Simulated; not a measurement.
# NdSbTe (P4/nmm): reference runs

Aim: a first look at NdSbTe with PBE, on the cell as given and on a disturbed one.

All numbers are computed with an electronic-structure code; they aren't measurements. Logs are shortened: lines on timing, memory, paths and dates and some standing lists are left out, and cuts for length are marked.

### Step 1. The crystal as given

It takes space group P4/nmm (No. 129, tetragonal). Conventional cell: a = 4.343 Å, b = 4.343 Å, c = 9.599 Å, α = 90.00°, β = 90.00°, γ = 90.00°. Around Nd (site symmetry 4mm) lie 5 Te at 3.22 to 3.36 Å and 4 Sb at 3.42 Å. Te (site symmetry 4mm) is surrounded by 5 Nd at 3.22 to 3.36 Å. Sb (site symmetry -4m2) has 4 Sb at 3.07 Å and 4 Nd at 3.42 Å as nearest neighbours.

The cell is a database's computed one.

### Step 2. Single point, PBE, collinear spin, ferromagnetic start

Contents of input.yaml:

```yaml
crystal:
  lattice:
    - [4.34256079, 0.0, 0.0]
    - [0.0, 4.34256079, 0.0]
    - [0.0, 0.0, 9.59876622]
  atoms:
    - { symbol: Nd, position: [0.5, 0.0, 0.27472125], spin: 3.0 }
    - { symbol: Nd, position: [0.0, 0.5, 0.72527875], spin: 3.0 }
    - { symbol: Te, position: [0.5, 0.0, 0.62468973] }
    - { symbol: Te, position: [0.0, 0.5, 0.37531027] }
    - { symbol: Sb, position: [0.5, 0.5, 0.0] }
    - { symbol: Sb, position: [0.0, 0.0, 0.0] }
hamiltonian:
  xc: pbe
  pseudopotentials: { kind: paw }
magnetization:
  spin_polarized: true
kpoints:
  mp_grid: { grid: [6, 6, 3] }
scf:
  occupations: { method: fermi_dirac, width: 0.05 }
output:
  forces: true
  stress: true
  eigenvalues: true
  write_density: true
  write_potential: true
  elf: true
  volumetric_format: npy
```

Potentials or basis: built-in PAW.

Launch:

```
dft run input.yaml --threads 2 --pin off --max-ram 5120MiB --backend cpu --events-out ev --progress --plain --runs-dir out
```

Log:

```text
Warning: where this run starts from atoms, the 4f shell of Nd (site 0, from 0) starts with a moment of 3.13 μB, by Hund's first rule and in the place of the 3.00 μB that the deck gives it, the electrons of either spin spread evenly over its orbitals. The first iterations hold it so, then one of them chooses the order of the orbitals in the run's own bands; that SCF has its whole band count from the start. From atoms the spins of two such shells start parallel, and a state with them opposed can lie lower; the other sense is tried behind the close alone, where the run goes by scf.lower_state_search: standard or full and nothing bars that. To start from spheres of the given moment, with no order chosen, type scf.initial_density.shell_occupations: []
Warning: where this run starts from atoms, the 4f shell of Nd (site 1, from 0) starts with a moment of 3.13 μB, by Hund's first rule and in the place of the 3.00 μB that the deck gives it, the electrons of either spin spread evenly over its orbitals. The first iterations hold it so, then one of them chooses the order of the orbitals in the run's own bands; that SCF has its whole band count from the start. From atoms the spins of two such shells start parallel, and a state with them opposed can lie lower; the other sense is tried behind the close alone, where the run goes by scf.lower_state_search: standard or full and nothing bars that. To start from spheres of the given moment, with no order chosen, type scf.initial_density.shell_occupations: []
Warning: RAYON_NUM_THREADS=2 ignored (pool sized by the plan → 2); use --threads N
band count auto-derived: 61 (N_el = 90.0; filled up to band 45; 58 by the electrons, moments and atoms)
Engine: dft, x86_64-unknown-linux-gnu
Pseudopotentials: kind: paw
Pseudopotential: Nd, paw, valence charge 14, recommended cutoff 420 eV (normal), Nd.paw
Pseudopotential: Te, paw, valence charge 16, recommended cutoff 420 eV (normal), Te.paw
Pseudopotential: Sb, paw, valence charge 15, recommended cutoff 420 eV (normal), Sb.paw
Functional definition: PBE
  parameter kappa = 0.804
  parameter beta = 0.06672455060314922
  exchange = pbe_x(kappa = kappa, mu = beta*pi^2/3)
  correlation = pbe_c(beta = beta)
Crystal: 6 atoms, lattice volume = 181.012 Å³
Basis set: ecut = 420 eV, 3529 PW (Γ), exchange–correlation on 60×60×144 points (8 copies of the dense FFT grid, shifted against one another)
Bands: 61, of which v1, the nominal top of the filled ones, is band 45 counted from 1 (44 counted from 0)
Symmetry: 16 space group operations
Space group: P4/nmm (ITA 129), of the structure as read, at distance tolerance 5.7e-5 Å
Magnetic group: BNS 129.411 (UNI 1071), of the structure as read, at distance tolerance 5.7e-5 Å
k-points: 20 of 108
Non-local potential: Nd, projectors of the file, l = 0: 3, l = 1: 2, l = 2: 2, l = 3: 3
Non-local potential: Te, projectors of the file, l = 0: 2, l = 1: 2, l = 2: 2, l = 3: 2
Non-local potential: Sb, projectors of the file, l = 0: 2, l = 1: 2, l = 2: 2, l = 3: 2
PAW form: soft (Blöchl's): semilocal exchange-correlation on the pseudo side does not see the compensation charge
PAW one-centre angular grid: Nd, 590 points (default); XC on 64 Gauss nodes
PAW one-centre angular grid: Te, 590 points (default); XC on 64 Gauss nodes
PAW one-centre angular grid: Sb, 590 points (default); XC on 64 Gauss nodes
Initial density: superposition of atomic densities (chi_scale 0.1, normalization cell, long waves kept (reshape's long-wave potential 0.12 eV rms))
Initial wavefunctions: pseudopotential atomic-orbital guess
Functional: x = pbe(κ = 0.804, μ = 0.2195149727645171), c = pbe(β = 0.06672455060314922)
SCF iter   1: F=—  HF=-41623.653234 eV  |F-HF|=—  |Δ(HF+E_count)|=         —  Δρ=5.64e-2 (↑5.64e-2 ↓3.80e-2)  dr2=2.17e1  dr2_m=2.55e0  M=6.638 μB ∫|m|=7.201 μB  β_m=0.30  ethr=3.10e-3  ⟨swp⟩=6.2  Hψ=9584  notcnv=0  defer=8
[... 17 lines left out ...]
SCF iter  13: F=—  HF=-41597.787712 eV  |F-HF|=—  |Δ(HF+E_count)|=   5.25e-4  Δρ=7.64e-5 (↑7.64e-5 ↓2.85e-5)  dr2=4.16e-5  dr2_m=1.19e-6  M=6.169 μB ∫|m|=6.762 μB  β_m=0.97  ethr=8.24e-7  ⟨swp⟩=2.0  Hψ=4426  notcnv=0  defer=161
SCF iter  14: F=—  HF=-41597.762904 eV  |F-HF|=—  |Δ(HF+E_count)|=   2.48e-2  Δρ=4.47e-5 (↑4.47e-5 ↓3.29e-5)  dr2=2.31e-5  dr2_m=3.87e-7  M=6.169 μB ∫|m|=6.763 μB  β_m=0.98  ethr=4.62e-8  ⟨swp⟩=2.8  Hψ=4337  notcnv=0  defer=161
SCF iter  15: F=—  HF=-41597.762906 eV  |F-HF|=—  |Δ(HF+E_count)|=   1.56e-6  Δρ=2.93e-5 (↑2.93e-5 ↓2.62e-5)  dr2=1.47e-5  dr2_m=7.71e-8  M=6.169 μB ∫|m|=6.763 μB  β_m=0.99  ethr=2.56e-8  ⟨swp⟩=1.0  Hψ=2440  notcnv=0  defer=161
SCF iter  16: F=—  HF=-41597.762904 eV  |F-HF|=—  |Δ(HF+E_count)|=   1.94e-6  Δρ=2.06e-5 (↑2.06e-5 ↓5.17e-6)  dr2=1.43e-6  dr2_m=1.43e-7  M=6.170 μB ∫|m|=6.763 μB  β_m=0.93  ethr=1.64e-8  ⟨swp⟩=2.0  Hψ=3260  notcnv=0  defer=161
SCF iter  17: F=—  HF=-41597.762905 eV  |F-HF|=—  |Δ(HF+E_count)|=   1.26e-6  Δρ=8.16e-6 (↑8.16e-6 ↓2.98e-6)  dr2=3.34e-7  dr2_m=2.13e-8  M=6.170 μB ∫|m|=6.763 μB  β_m=0.97  ethr=1.58e-9  ⟨swp⟩=2.0  Hψ=4133  notcnv=0  defer=161
SCF iter  18: F=—  HF=-41597.762906 eV  |F-HF|=—  |Δ(HF+E_count)|=   3.82e-7  Δρ=3.08e-6 (↑3.08e-6 ↓2.17e-6)  dr2=8.95e-8  dr2_m=1.82e-9  M=6.170 μB ∫|m|=6.763 μB  β_m=0.98  ethr=3.72e-10  ⟨swp⟩=2.0  Hψ=4146  notcnv=0  defer=161
SCF iter  19: F=—  HF=-41597.762906 eV  |F-HF|=—  |Δ(HF+E_count)|=   5.07e-8  Δρ=4.90e-6 (↑4.90e-6 ↓1.30e-6)  dr2=1.01e-7  dr2_m=7.46e-9  M=6.169 μB ∫|m|=6.763 μB  β_m=0.99  ethr=9.94e-11  ⟨swp⟩=2.0  Hψ=3585  notcnv=0  defer=161
SCF iter  20: F=-41597.762906 eV  HF=-41597.762906 eV  |F-HF|=8.16e-9  |Δ(HF+E_count)|=   7.71e-9  Δρ=1.64e-6 (↑1.64e-6 ↓2.76e-7)  dr2=8.21e-9  dr2_m=9.15e-10  M=6.170 μB ∫|m|=6.763 μB  ethr=9.94e-11  ⟨swp⟩=14.8  Hψ=17639  notcnv=0
SCF 1 converged in 20 iterations: F = -41597.762906 eV  dr2 = 8.21e-9
SCF converged after 20 iterations
Magnetization: 6.1695 μB (48.0848 up, 41.9152 down)
Absolute magnetization: 6.7631 μB (∫|ρ↑−ρ↓|, with the PAW one-centre terms)
Spin contamination: 0.1372 ħ² per cell (⟨S²⟩ above its minimum at these occupations)
Per-site moments (μB) at R_I (Å): [(3.166455188892502, 1.3277865759233463), (3.1664551888925017, 1.3277865759233463), (-0.08869360155310199, 1.3277865759233463), (-0.0886936015531027, 1.3277865759233463), (-0.027268524326067575, 1.266644850208572), (-0.02726852432606743, 1.266644850208572)]
Free energy (F): -41597.762906 eV
Harris-Foulkes:  -41597.762906 eV  (|F-HF|=8.16e-9)
Internal energy: -41597.743211 eV  (E = F + TS)
E sigma→0 (E₀):  -41597.753058 eV
Entropy (-TS):   -0.019694 eV (-3.282 meV/atom)
Fermi energy:    10.816199 eV
--- Per-component energies (eV) ---
  E_band       = -791.588315
  E_kinetic    = 1491.884013
  E_local      = -6809.152081  (includes V_loc(G=0)·N_el)
  E_nonlocal   = 205.717685
  E_hartree    = 3507.283253
  E_xc         = -974.955218
  E_vxc        = -886.607874  (∫ρ·V_xc dr)
  E_paw        = -30086.144024  (= ΣΔE_a)
  E_vpaw       = -1807.995008  (= ΣTr[D̂ρ^β])
  E_aug_tail   = -0.000381  (compensation charges beyond the density's cutoff)
  E_ewald      = -8932.376458
  E_smearing   = -0.019694  (= −TS)
  E_closure    = -0.000000  (closes the sum)
  Σ components = -41597.762906   (vs F -41597.762906, Δ=0.00e0)
--- Forces (eV/Å), atoms counted from 1 ---
  atom   1  Nd     0.00000000     0.00000000     0.19440991
  atom   2  Nd     0.00000000     0.00000000    -0.19440991
  atom   3  Te     0.00000000     0.00000000     0.19822853
  atom   4  Te     0.00000000     0.00000000    -0.19822853
  atom   5  Sb     0.00000000     0.00000000     0.00000000
  atom   6  Sb     0.00000000     0.00000000     0.00000000
  max |Σ_I F_I| component: 2.78e-17 eV/Å
--- Stress (GPa, compression-positive) ---
        0.246945       0.000000       0.000000
        0.000000       0.246945       0.000000
        0.000000       0.000000      -0.868741
  P = ⅓ Tr σ = -0.1250 GPa (-1.250 kbar)
--- Band table (eV; the first three rows and the last of 40) ---
  k-point 0 ↑: bands = ["-26.3708", "-26.3703", "-25.0358", "-25.0355", "-25.0330", "-25.0310", "-25.0310", "-25.0301", "-25.0275", "-25.0275", "-25.0197", "-25.0181", "-17.9041", "-17.8236", "-17.7102", "-17.6503", "-17.6503", "-17.6322", "-17.6300", "-17.5985", "-17.5985", "-17.5298", "-7.6611", "-7.5878", "-7.5008", "-7.5008", "-7.4928", "-7.4928", "-0.4916", "0.3240", "0.7983", "5.2293", "7.3631", "7.8578", "8.0765", "8.0765", "9.1666", "9.1666", "10.1201", "10.1201", "10.2443", "10.2556", "10.3194", "10.4378", "10.4378", "10.4440", "10.4440", "10.7666", "10.9969", "11.1184", "11.1184", "11.2146", "11.2855", "11.4012", "11.6031", "11.6031", "11.7227", "12.7669", "13.4102", "13.4102", "13.6630"]
  k-point 1 ↑: bands = ["-26.3710", "-26.3702", "-25.0358", "-25.0355", "-25.0330", "-25.0310", "-25.0310", "-25.0301", "-25.0275", "-25.0275", "-25.0197", "-25.0181", "-17.9042", "-17.8236", "-17.7102", "-17.6503", "-17.6503", "-17.6322", "-17.6300", "-17.5985", "-17.5985", "-17.5298", "-7.6450", "-7.6046", "-7.4992", "-7.4992", "-7.4943", "-7.4943", "-0.3622", "0.0808", "0.9033", "5.2297", "7.1580", "8.0802", "8.0802", "8.4935", "9.1576", "9.1576", "10.0286", "10.1375", "10.1375", "10.2455", "10.2478", "10.2544", "10.3691", "10.3691", "10.4922", "10.4922", "11.0054", "11.1153", "11.1153", "11.1881", "11.2741", "11.4011", "11.6040", "11.6040", "11.8553", "13.2173", "13.5590", "13.5590", "13.6882"]
  k-point 2 ↑: bands = ["-26.3694", "-26.3690", "-25.0360", "-25.0357", "-25.0331", "-25.0316", "-25.0305", "-25.0297", "-25.0276", "-25.0275", "-25.0193", "-25.0180", "-17.8865", "-17.8153", "-17.7170", "-17.6492", "-17.6471", "-17.6468", "-17.6249", "-17.6022", "-17.6020", "-17.5363", "-7.6500", "-7.5859", "-7.5455", "-7.5385", "-7.4944", "-7.4875", "-0.2755", "0.4497", "0.8768", "4.3664", "7.2183", "8.0166", "8.3195", "8.6891", "8.9757", "9.0953", "9.4594", "9.9064", "10.2477", "10.2562", "10.2734", "10.3301", "10.3850", "10.4201", "10.4612", "10.7318", "10.9979", "11.0616", "11.1147", "11.2617", "11.3401", "11.3461", "11.5169", "11.6432", "12.3134", "13.0218", "13.0621", "13.1305", "13.7852"]
  k-point 19 ↓: bands = ["-25.0906", "-25.0906", "-25.0512", "-25.0512", "-25.0471", "-25.0471", "-25.0428", "-25.0428", "-25.0314", "-25.0314", "-24.8950", "-24.8950", "-17.8025", "-17.8025", "-17.7624", "-17.7624", "-17.6637", "-17.6637", "-17.6005", "-17.6005", "-17.5587", "-17.5587", "-6.5823", "-6.5823", "-6.5722", "-6.5722", "-6.5198", "-6.5198", "0.6872", "0.6872", "2.3599", "2.3599", "6.0665", "6.0665", "7.6761", "7.6761", "9.1242", "9.1242", "9.4501", "9.4501", "9.6154", "9.6154", "12.5237", "12.5237", "12.5699", "12.5699", "12.5703", "12.5703", "12.6136", "12.6136", "13.1089", "13.1089", "13.1389", "13.1389", "13.2239", "13.2239", "14.1511", "14.1511", "14.6603", "14.6603", "15.5374"]
```

Wall time 46 s (2 threads of AMD EPYC 7B13 (Zen 3), shared host); peak memory 0.72 GiB.

What came out:

- Free energy: -41597.7629 eV
- Pressure: -0.1 GPa
- Band gap on the k mesh: none (metal or under the smearing width)
- Net moment: 6.17 μB per cell
- Absolute moment: 6.76 μB per cell
- Site moments: Nd +3.17; Te -0.09; Sb -0.03 μB

Stress tensor (GPa, compression positive):
```
 0.25  0.00  0.00
 0.00  0.25  0.00
 0.00  0.00 -0.87
```

Caveat: the magnetic or orbital state may not be the lowest; spin-orbit coupling is left out, which moves the levels of the heavy elements; without U or exact exchange the f levels are misplaced, which can close gaps and shift moments and volumes. The state reached can hang on the start; a lower one may exist.

(Part 1 of 2 ends here.)
